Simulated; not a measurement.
**Ti$_{2}$O: how the energy converges with the cutoff**

Ti$_{2}$O, P1, a = 4.732 Å, b = 2.946 Å, c = 8.216 Å, α, β, γ = 90.5°, 91.2°, 91.2°. The program: PBE, PAW, cutoff varied, Γ-centred 6×10×4 mesh on 9 atoms, Gaussian smearing 0.10 eV; no spin polarisation. Single points at one geometry with displaced atoms, the cutoff alone changed; ΔE is the energy at zero smearing over the run at 600 eV. The runs up to 350 eV lie under the cutoff recommended for these PAW datasets.

| cutoff (eV) | ΔE (meV/atom) |
| --- | --- |
| 200 | 5510.41 |
| 250 | 1282.64 |
| 300 | 244.19 |
| 350 | ? |
| 420 | 3.05 |

Q: Assume ΔE falls exponentially with the cutoff, fit y = ln ΔE against x, the cutoff in eV, to the other rows, and predict the missing value.

A: y = 8.614, 7.157, 5.498, 1.115. Means x = 292.5, y = 5.5960; Σ(Δx)² = 26675, ΣΔxΔy = -917.6; the slope is their ratio. y = 15.66 − 0.03440 x, a factor of ten per 67 eV. At 350 eV this gives ΔE = 37.34 meV/atom. The run gave 37.26, a ratio of 1.00. Between neighbouring rows the decay runs from a factor of ten per 61 eV to one per 79 eV, so one exponential is only a rough guide.

7 further runs of this set didn't finish or converge.

Cost: 6 runs of about 12 core-minutes in all, on AMD EPYC (Zen 3) (shared hosts).